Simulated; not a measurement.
NiCl₂ (R-3m); field of 3000 T on the spins.

```
CELL_PARAMETERS angstrom
1.77150 1.02278 5.77833
-1.77150 1.02278 5.77833
0.00000 -2.04555 5.77833
ATOMIC_POSITIONS crystal
Ni 0.00000 0.00000 0.00000
Cl 0.25000 0.25000 0.25000
Cl 0.75000 0.75000 0.75000
```

The geometry is a structure as deposited in COD (the entry's cell lengths or inner coordinates differ somewhat from later room-temperature determinations), held fixed and not relaxed.

Functional, mesh and filling: PBE, 11×11×11 k mesh, Fermi–Dirac smearing of 0.08 eV. PAW means the program on its default frozen-core files. Site moments are integrated in spheres about the atoms. Start moments (μB): Ni1 1.5, Cl2 0.2, Cl3 0.2.

The self-consistent cycle went as follows.

| iteration | Harris–Foulkes energy less the last (meV) | density residual (eV) | M (μB) | ∫|m| (μB) |
| --- | --- | --- | --- | --- |
| 1 | -11853.484 | 7.1e+01 | 1.4586 | 1.4721 |
| 2 | -1003.937 | 3.4e+00 | 1.9693 | 1.9831 |
| 3 | 325.334 | 3.9e-01 | 1.9996 | 2.0571 |
| 4 | 272.410 | 8.4e-02 | 1.9998 | 2.0571 |
| 5 | 116.567 | 8.3e-02 | 2.0000 | 2.0600 |
| 6 | 64.475 | 1.3e-02 | 2.0000 | 2.0596 |
| 7 | 28.014 | 1.9e-02 | 2.0000 | 2.0596 |
| 8 | 13.260 | 2.7e-02 | 2.0000 | 2.0608 |
| 9 | -1.810 | 6.1e-02 | 2.0000 | 2.0589 |
| 10 | 0.264 | 1.6e-04 | 2.0000 | 2.0595 |
| 11 | 0.023 | 1.3e-05 | 2.0000 | 2.0589 |
| 12 | 0.001 | 2.9e-06 | 2.0000 | 2.0586 |
| 13 | 0.000 | 3.4e-07 | 2.0000 | 2.0585 |
| 14 | 0.000 | 8.4e-09 | 2.0000 | 2.0584 |
| 15 | 0.000 | 5.2e-10 | 2.0000 | 2.0584 |
| 16 | 0.000 | 3.9e-12 | 2.0000 | 2.0584 |

Site moments (μB): Ni1 1.51, Cl2 0.21, Cl3 0.21. Cell moment 2.00 μB.

The runs typed with the search for lower states off end where their start leads. These are results for the start and cell typed. The real compound can order otherwise, in a larger cell, or not at all, since semilocal functionals at zero temperature often overstate magnetism.

Timing: the run behind this (3 atoms in its input) needed 22 s of wall time on 2 threads of Arm Neoverse V1, with a peak memory of 0.54 GiB. Command: `dft run input.yaml --threads 2 --pin off --max-ram 6144MiB --backend cpu --events-out ev --progress --plain --runs-dir out`. The host was shared with other jobs. The program was a development build.
